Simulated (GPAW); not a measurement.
Wanted: an ASE script for a GPAW 26.7.0 run.

| Item | Value |
| --- | --- |
| Task | relaxation of cell and atoms |
| Functional | BP86 |
| Potentials or basis | PAW data sets generated in the run's folder for this functional |
| Cutoff | 600 eV |
| Basis | pw |
| k mesh | 6 × 6 × 4 |
| Occupations | fermi-dirac, width 0.05 eV |
| Spin | no spin polarisation |
| Maxiter | 150 |
| Optimizer | BFGS |
| Fmax | 0.05 eV/Å |
| Max steps | 100 |
| Convergence | density=1e-06 energy=1e-06 eigenstates=1e-10 |

The system is Te2Pt (Moncheite).

```
Pt Te
1.0
     4.01000    0.00000    0.00000
    -2.00500    3.47276    0.00000
     0.00000    0.00000    5.20100
Pt Te
1 2
Direct
  0.00000 0.00000 0.00000
  0.66667 0.33333 0.75000
  0.33333 0.66667 0.25000
```

One way to write it, as run:

run.py

```python
from ase import Atoms
from ase.filters import FrechetCellFilter
from ase.io import write
from ase.optimize import BFGS
from gpaw import GPAW, PW, setup_paths

setup_paths.insert(0, '.')

atoms = Atoms(['Pt', 'Te', 'Te'],
              cell=[[4.01, 0.0, 0.0],
                    [-2.005, 3.4727618692, 0.0],
                    [0.0, 0.0, 5.201]],
              scaled_positions=[[0.0, 0.0, 0.0],
                                [0.6666666667, 0.3333333333, 0.75],
                                [0.3333333333, 0.6666666667, 0.25]],
              pbc=True)

calc = GPAW(mode=PW(600),
            xc='GGA_X_B88+GGA_C_P86',
            kpts={'size': (6, 6, 4), 'gamma': True},
            occupations={'name': 'fermi-dirac', 'width': 0.05},
            nbands=26,
            convergence={'density': 1e-06, 'energy': 1e-06, 'eigenstates': 1e-10},
            maxiter=150,
            txt='gpaw.txt')
atoms.calc = calc
opt = BFGS(FrechetCellFilter(atoms), trajectory='relax.traj', logfile='-')
done = opt.run(fmax=0.05, steps=100)
calc.write('gs.gpw')
write('result.traj', atoms)
print('Converged:', done)
print('Cell:', atoms.cell.cellpar().round(4))
print('Volume:', round(atoms.get_volume(), 4))
print(atoms.get_scaled_positions().round(5))
```

Potentials or basis: PAW data sets generated in the run's folder for this functional, pw.

Command:

```bash
$ gpaw-setup -f GGA_X_B88+GGA_C_P86 Pt Te
$ OMP_NUM_THREADS=1 python run.py
```

It gave:

* Relaxed volume: 26.19 Å³/atom
* Relaxed cell: a = 4.084 Å, b = 4.084 Å, c = 5.440 Å, α = 90.00°, β = 90.00°, γ = 120.00°
* Space group after relaxing (to 0.05 Å): P-3m1 (No. 164)
* Energy gained by relaxing: 54.1 meV/atom
* Ionic steps: 12
* Pressure after relaxing: 0.2 GPa
* Largest force after relaxing: 0.042 eV/Å
* Band gap on the k mesh: none (metal or under the smearing width)

Caveat: the real-space grid changes only in steps as the cell moves.

Run time: 6.5 min on 1 thread of Arm Neoverse V1, with other jobs on the host, peak memory 0.3 GiB.
